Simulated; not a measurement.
A (111) slab of InBi (F-43m (No. 216)), 6 planes, outer planes Bi (top) and In (bottom), with 6 atoms (In3Bi3) in a surface cell of A = 19.561 Å², as cut from the bulk:

```
CELL_PARAMETERS angstrom
4.75258 0.00000 0.00000
-2.37629 4.11585 0.00000
0.00000 0.00000 23.73104
ATOMIC_POSITIONS crystal
In 0.33333 0.66667 0.31604
Bi 0.66667 0.33333 0.35692
In 0.66667 0.33333 0.47956
Bi 0.00000 0.00000 0.52044
In 0.00000 0.00000 0.64308
Bi 0.33333 0.66667 0.68396
```

The calculation used an electronic-structure code, DFT PBEsol, scalar-relativistic, plane waves, PAW. Settings: cutoff 420 eV, Γ-centred mesh 9×9×1 on the computed 6-atom cell, Gaussian smearing of 0.10 eV; no spin polarisation. The cell repeats along c with a dipole correction in the vacuum.

Against the same 6 atoms in the bulk, the slab as cut lies 1.348 eV higher and the relaxed slab 1.305 eV higher.

Q: Work out the surface energy before and after relaxation.

A: The slab has two faces, so γ = (E_slab − N·E_bulk)/(2A), the mean of both. As cut: 1.348/(2 × 19.561) = 0.0345 eV/Å², and 1 eV/Å² = 16.02 J/m², so γ = 0.55 J/m². Relaxed: 1.305/(2 × 19.561) = 0.0334 eV/Å² = 0.53 J/m². Relaxation recovers 3 % of the cost of cutting.

Q: What is the ideal work of this cut, per area?

A: Griffith's ideal work is 2γ: 1.10 J/m² if the new faces stay rigid, 1.07 J/m² if they relax. Other cuts parallel to this plane can cost less. One thickness was run, 6 planes, so γ can still shift with it.

Wall time of the runs, where recorded: PBEsol single point (2 runs, 2 to 6 atoms), 5.1 to 41 s each; PBEsol cell relaxation (2 atoms), 49 s; PBEsol relaxation (6 atoms), 2.4 min. They ran on one thread (processor not recorded). Launch command: `dft run input.yaml --threads 1 --pin off --max-ram 3072MiB --backend cpu --events-out ev --progress --plain --runs-dir out`. The times give a sense of scale, and aren't a controlled comparison. The program was a development build.
